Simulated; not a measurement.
**Mg3As2 and a denser form**

Theory: DFT PBE, scalar-relativistic, plane waves, PAW. All cells share a 420 eV cutoff and Γ-centred k meshes spaced at most about 0.3 Å⁻¹ (2π included). No spin polarisation.

All energies are static (0 K, no zero-point motion). All cells are relaxed at this level.

```csv
form,space group,conventional cell,V (Å³/atom),E over A (meV/atom)
A,Ia-3 (No. 206),a = 12.463 Å,24.20,0
B,P-3m1 (No. 164),"a = 4.296 Å, c = 6.765 Å",21.62,19
```

Question: Estimate the pressure at which B overtakes A in enthalpy, neglecting compression.

Answer: With H = E + PV and fixed volumes, the enthalpies cross at P = ΔE/(V_A − V) for a denser form of volume V). For B: 0.019 eV / 2.58 Å³ = 0.0074 eV/Å³ = 1.2 GPa. (1 eV/Å³ = 160.2 GPa.) The more open form is usually the softer one, so ΔV shrinks under load and the true crossing tends to lie higher; dense phases that weren't computed may step in before it.

Origin: A, reached from a Materials Project cell; B, reached from a cell as deposited in COD. B is a listed structure too, and a margin this small is within the functional's error.
